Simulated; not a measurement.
ScC under strains and displacements

All numbers below come from an electronic-structure code, DFT PBEsol, scalar-relativistic, plane waves, PAW.

Plane waves to 420 eV, a k mesh through Γ of 16×16×16 on the computed 2-atom cell and Gaussian smearing (0.10 eV); no spin polarisation.

Reference cell:

```
CELL_PARAMETERS angstrom
0.00000 2.34287 2.34287
2.34287 0.00000 2.34287
2.34287 2.34287 0.00000
ATOMIC_POSITIONS crystal
Sc 0.00000 0.00000 0.00000
C 0.50000 0.50000 0.50000
```

Each variant moves atoms of this cell by the vectors given, if any (Å), and then applies a symmetric strain (tensor components, Cartesian axes). The reference cell isn't relaxed at this level. Energies are per atom at zero smearing, counted from the lowest variant. Pressure is positive in compression.

1. strain (xx yy zz yz xz xy, %) 2.46 2.46 2.46 0.00 0.00 0.00
2. strain (xx yy zz yz xz xy, %) -1.95 -1.95 -1.95 0.00 0.00 0.00
3. strain (xx yy zz yz xz xy, %) 5.00 5.00 5.00 0.00 0.00 0.00

| result | ΔE (meV/atom) | P (GPa) |
| --- | --- | --- |
| A | 64.0 | -14.17 |
| B | 179.6 | -20.58 |
| C | 0.0 | 4.30 |

**Question.** Which variant gave which result?

**Answer.** A is 1, B is 3, C is 2. The pressure falls as the cell grows: from the smallest volume to the largest the variants are 2, 1, 3.

Time and hardware: 3 timed runs behind this (PBEsol single point; inputs of 2 atoms) took 5 to 5.5 s of wall time each, on one thread (processor not recorded). Launch command: `dft run input.yaml --threads 1 --pin off --max-ram 1331MiB --backend cpu --events-out ev --progress --plain --runs-dir out`. The program was a development build.
